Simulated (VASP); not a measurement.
The system is CaP2Rh2.

```
CELL_PARAMETERS angstrom
-2.00778 2.00778 4.83372
2.00778 -2.00778 4.83372
2.00778 2.00778 -4.83372
ATOMIC_POSITIONS crystal
Rh 0.25000 0.75000 0.50000
Rh 0.75000 0.25000 0.50000
Ca 0.00000 0.00000 0.00000
P 0.38447 0.38447 0.00000
P 0.61553 0.61553 0.00000
```

The cell is a database's computed one.

Base run:

| Quantity | Value |
| --- | --- |
| Program | VASP 6.6.1 |
| Functional | PBE |
| Potentials or basis | VASP PAW PBE potentials, release 64 (Rh_pv, Ca_sv, P) |
| Cutoff | 900 eV |
| k mesh | 7 × 7 × 7 |
| Occupations | fermi-dirac, width 0.05 eV |
| Spin | no spin polarisation |

Its results: pressure 2.6 GPa.

Question: The run is repeated on the same cell with these changes: functional from PBE to r2SCAN; cutoff from 900 eV to 520 eV; further incar settings from ALGO = Fast; EDIFF = 1e-07 to ALGO = Normal; EDIFF = 1e-06. What comes out?

Answer: Pressure -0.1 GPa.

Caveats: the PAW data sets were made with another functional, which shifts forces and pressure a little (some runs).

Wall time of the runs with 5 atoms in the input: r2SCAN band structure, 39 min on one MPI rank of Intel Xeon Platinum 8259CL (Skylake/Cascade Lake); PBE band structure, 46 min on one MPI rank of Intel Xeon Platinum 8375C (Ice Lake). The times give a sense of scale, and aren't a controlled comparison. The hosts were shared with other jobs.
